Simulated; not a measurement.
FePt3: how the energy converges with the cutoff

FePt3, Pm-3m, a = 3.864 Å. The structure is a COD entry; whether it is the stable form wasn't checked. The program: PBE, PAW, cutoff varied, Γ-centred 12×12×12 mesh on 4 atoms, Gaussian smearing 0.10 eV; collinear spin, largest moment 3.3 μB. Single points at one geometry, the cutoff alone changed; ΔE is the energy at zero smearing over the run at 850 eV (runs within 0.3 meV/atom of it are left out). The run at 150 eV ended in another magnetic state and is left out. The runs up to 380 eV lie under the cutoff recommended for these PAW datasets.

```
cutoff (eV)  ΔE (meV/atom)
        200              ?
        250        1745.56
        300         188.22
        350          14.35
        380           4.47
        420           2.83
        460           1.63
        520           0.55
```

Assume ΔE falls exponentially with the cutoff, fit y = ln ΔE against x, the cutoff in eV, to the other rows, and predict the missing value.

y = 7.465, 5.238, 2.664, 1.497, 1.040, 0.489, -0.598. Means x = 382.9, y = 2.5421; Σ(Δx)² = 51743, ΣΔxΔy = -1523; the slope is their ratio. y = 13.81 − 0.02944 x, a factor of ten per 78 eV. At 200 eV this gives ΔE = 2757.28 meV/atom. The run gave 12030.85, a ratio of 0.23. Between neighbouring rows the decay runs from a factor of ten per 45 eV to one per 201 eV, so one exponential is only a rough guide.

Time and hardware: 12 of the runs behind this (PBE single point; inputs of 4 atoms) took 8 to 36 s of wall time each (median 17 s), on one thread of AMD EPYC 9R45 (Zen 5) or Arm Neoverse V2. Launch command: `dft run input.yaml --threads 1 --pin off --max-ram 2560MiB --backend cpu --events-out ev --progress --plain --runs-dir out`. The hosts were shared, and the program was a development build.
